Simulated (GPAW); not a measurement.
The system is CsI.

```
Cs I
1.0
     4.56670    0.00000    0.00000
     0.00000    4.56670    0.00000
     0.00000    0.00000    4.56670
Cs I
1 1
Cartesian
  0.0000 0.0000 0.0000
  2.2833 2.2833 2.2833
```

- Program: GPAW 26.7.0
- Task: relaxation of cell and atoms
- Functional: RPBE
- Dispersion: D4
- Potentials or basis: the program's PAW data sets (release 1.2.1) made for this functional
- Cutoff: 600 eV
- Basis: pw
- k mesh: 6 × 6 × 6
- Occupations: fermi-dirac, width 0.05 eV
- Spin: no spin polarisation

At the start: pressure 0.9 GPa; volume 47.62 Å³/atom.

Q: How do energy, volume and symmetry change on relaxing?

A: Over 18 steps the energy falls by 10.8 meV/atom and the volume is 51.81 Å³/atom (+8.8 %); space group Pm-3m (No. 221, to 0.05 Å).

Step by step:
| step | energy change (eV) | largest force (eV/Å) | pressure (GPa) | volume (Å³) |
| --- | --- | --- | --- | --- |
| 1 | 0.0000 | 0.0000 | 0.91 | 95.24 |
| 2 | -0.0022 | 0.0000 | 0.86 | 95.63 |
| 3 | -0.0060 | 0.0000 | 0.76 | 96.38 |
| 4 | -0.0107 | 0.0000 | 0.62 | 97.48 |
| 5 | -0.0154 | 0.0000 | 0.45 | 98.87 |
| 6 | -0.0191 | 0.0000 | 0.27 | 100.49 |
| 7 | -0.0212 | 0.0000 | 0.10 | 102.26 |
| 8 | -0.0214 | 0.0000 | -0.07 | 104.12 |
| 9 | -0.0214 | 0.0000 | -0.07 | 104.11 |
| 10 | -0.0214 | 0.0000 | -0.07 | 104.09 |
| 11 | -0.0214 | 0.0000 | -0.07 | 104.06 |
| 12 | -0.0214 | 0.0000 | -0.06 | 104.03 |
| 13 | -0.0214 | 0.0000 | -0.06 | 103.99 |
| 14 | -0.0215 | 0.0000 | -0.05 | 103.94 |
| 15 | -0.0215 | 0.0000 | -0.05 | 103.88 |
| 16 | -0.0215 | 0.0000 | -0.04 | 103.81 |
| 17 | -0.0215 | 0.0000 | -0.04 | 103.73 |
| 18 | -0.0215 | 0.0000 | -0.03 | 103.63 |

Final structure:
```yaml
crystal:
  lattice:
    - [4.69701, 0.00000, 0.00000]
    - [0.00000, 4.69701, 0.00000]
    - [0.00000, 0.00000, 4.69701]
  atoms:
    - { symbol: Cs, position: [0.00000, 0.00000, 0.00000] }
    - { symbol: I, position: [0.50000, 0.50000, 0.50000] }
```

Caveat: the real-space grid changes only in steps as the cell moves.

Run time: the RPBE+D4 cell relaxation behind this (2 atoms in its input) needed 3.9 min (wall time) on one thread of Arm Neoverse V1. The host was shared with other jobs, which can slow a run.
